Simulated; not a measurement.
# LaTe under changes of volume

One of the cells (33.324 Å³/atom); the others are scaled copies at fixed shape and fractional positions:

```
La Te
1.0
     0.00000    3.21800    3.21800
     3.21800    0.00000    3.21800
     3.21800    3.21800    0.00000
La Te
1 1
Direct
  0.00000 0.00000 0.00000
  0.50000 0.50000 0.50000
```

| Quantity | Value |
| --- | --- |
| Program | unnamed code |
| Functional | rPW86-PBE |
| Potentials or basis | all-electron LAPW, scalar-relativistic |
| Cutoff | 163 eV (chosen from the basis error) |
| Basis error allowed | 0.001 eV/atom |
| k mesh | 5 × 5 × 5 |
| Occupations | fermi-dirac, width 0.05 eV |
| Spin | non-collinear spin, ferromagnetic start |
| Starting moments | [[0.354, 0.354, 0.0], [0.0, 0.0, 0.0]] μB |

| volume (Å³/atom) | energy over the lowest point (meV/atom) | pressure (GPa) |
| --- | --- | --- |
| 31.325 | 123.23 | 9.6 |
| 31.991 | 87.03 | 7.8 |
| 32.658 | 57.99 | 6.2 |
| 33.324 | ? | ? |
| 33.991 | 18.49 | 3.4 |
| 34.657 | 6.89 | 2.2 |
| 35.324 | 0.00 | 1.1 |

Question: What does the run at 33.324 Å³/atom give?

Answer: Energy over the lowest point 35.33 meV/atom; pressure 4.7 GPa.

Worked out: A Birch-Murnaghan fit of order 3 (a polynomial in V^(-2/3)) to the other rows has its minimum at 36.10 Å³/atom, just outside them, with B0 = V·E''(V) = 49 GPa and B' = 4.5. It gives 35.35 meV/atom at 33.324 Å³/atom, against the run's 35.33, and -dE/dV = 4.7 GPa, against 4.7.

Energies are extrapolated to zero smearing.

Caveats: the k mesh is thin for a metal, which can move the energy by tens of meV per atom; the starting moments weren't kept.

Run times: 7 timed runs behind this (rPW86-PBE single point; inputs of 2 atoms) needed 16 to 21 s of wall time each (median 18 s), on 2 threads of Intel Xeon Platinum 8259CL (Skylake/Cascade Lake). Launch command: `dft run input.yaml --threads 2 --pin off --max-ram 6144MiB --backend cpu --events-out ev --progress --plain --runs-dir out`. The hosts were shared with other jobs. The program was a development build.
